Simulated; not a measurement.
**YN under changes of volume**

One of the cells (18.567 Å³/atom); the others are scaled copies at fixed shape and fractional positions:

```xyz
2
Lattice="0.0000 2.6480 2.6480 2.6480 0.0000 2.6480 2.6480 2.6480 0.0000" Properties=species:S:1:pos:R:3 pbc="T T T"
Y     0.0000    0.0000    0.0000
N     1.3240    1.3240    1.3240
```

The cell comes from a database or a generator and needn't be the stable form of this composition.

```yaml
Program: an electronic-structure code
Functional: r2SCAN
Potentials_or_basis: all-electron LAPW, scalar-relativistic
Cutoff: 274 eV (chosen from the basis error)
Basis_error_allowed: 0.001 eV/atom
k_mesh: 9 × 9 × 9
Occupations: fermi-dirac, width 0.05 eV
Spin: no spin polarisation
```

```csv
volume (Å³/atom),energy over the lowest point (meV/atom),pressure (GPa),gap on the mesh (eV)
17.453,?,?,?
17.825,4.04,3.1,2.65
18.196,0.00,0.5,2.59
18.567,1.65,-1.9,2.54
18.939,8.47,-4.0,2.48
19.310,19.96,-5.9,2.43
19.681,35.71,-7.7,2.38
```

Problem. What does the run at 17.453 Å³/atom give?

Solution. Energy over the lowest point 14.35 meV/atom; pressure 5.9 GPa; gap on the mesh 2.71 eV.

Worked out: A Birch-Murnaghan fit of order 3 (a polynomial in V^(-2/3)) to the other rows has its minimum at 18.27 Å³/atom with B0 = V·E''(V) = 118 GPa and B' = 3.8. It gives 14.37 meV/atom at 17.453 Å³/atom, against the run's 14.35, and -dE/dV = 5.9 GPa, against 5.9. A straight line through the other rows of the gap, of slope -2.73 eV per unit of ln V, extrapolates to 2.71 eV, against the run's 2.71.

Energies are extrapolated to zero smearing.

Caveats: an odd mesh through Γ misses points on the zone boundary, where band edges often lie. Spin-orbit coupling on Y is left out.

Timing: 7 timed runs behind this (r2SCAN single point; inputs of 2 atoms) needed 17 to 18 s of wall time each (median 17 s), on one thread of Arm Neoverse V1. Launch command: `dft run input.yaml --threads 1 --pin off --max-ram 3072MiB --backend cpu --events-out ev --progress --plain --runs-dir out`. The hosts were shared with other jobs. The program was a development build.
